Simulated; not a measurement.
Cd2SeS:

```
CELL_PARAMETERS angstrom
4.29765 0.00000 0.00000
-2.14883 3.72188 0.00000
0.00000 0.00000 7.00787
ATOMIC_POSITIONS crystal
Cd 0.33333 0.66667 0.00964
Cd 0.00000 0.00000 0.49023
Se 0.33333 0.66667 0.62575
S 0.00000 0.00000 0.12238
```

The cell comes from a database or a generator and needn't be the stable form of this composition.

Base run:

| Item | Value |
| --- | --- |
| Program | unnamed code |
| Functional | PBEsol |
| Potentials or basis | all-electron LAPW, scalar-relativistic |
| Cutoff | 267 eV |
| Density cutoff | 1068 eV |
| Basis error allowed | 0.001 eV/atom |
| k mesh | 7 × 7 × 4 |
| Occupations | fermi-dirac, width 0.05 eV |
| Spin | no spin polarisation |

Its results: band gap on the k mesh 0.56 eV, direct; pressure -2.9 GPa; largest force 0.031 eV/Å.

Q: After a change of settings the same cell gave: band gap on the k mesh 0.41 eV, direct; pressure -4.8 GPa; largest force 0.023 eV/Å. Which change was it?
A. potentials or basis from all-electron LAPW, scalar-relativistic to all-electron PAW datasets made for the crystal
B. functional from PBEsol to LDA; basis error allowed from 0.001 eV/atom to 0.002 eV/atom
C. potentials or basis from all-electron LAPW, scalar-relativistic to all-electron LAPW, inner shells corrected to Dirac's equation; basis error allowed from 0.001 eV/atom to 0.002 eV/atom
D. basis error allowed from 0.001 eV/atom to 0.002 eV/atom

A: B.

Caveats: an odd mesh through Γ misses points on the zone boundary, where band edges often lie (some runs).

Not every run made on this cell is shown here.

Run times: 7 timed runs behind this (inputs of 4 atoms) needed 22 s to 3.1 min of wall time each (median 42 s), on 2 threads of Arm Neoverse V2. Among them: PBEsol single point, 39 s; PBEsol band structure (4 runs), 22 to 46 s each; LDA band structure, 42 s. Launch command: `dft run input.yaml --threads 2 --pin off --max-ram 8192MiB --backend cpu --events-out ev --progress --plain --runs-dir out`. Each time covers all that its run computed. The hosts were shared, and the program was a development build.
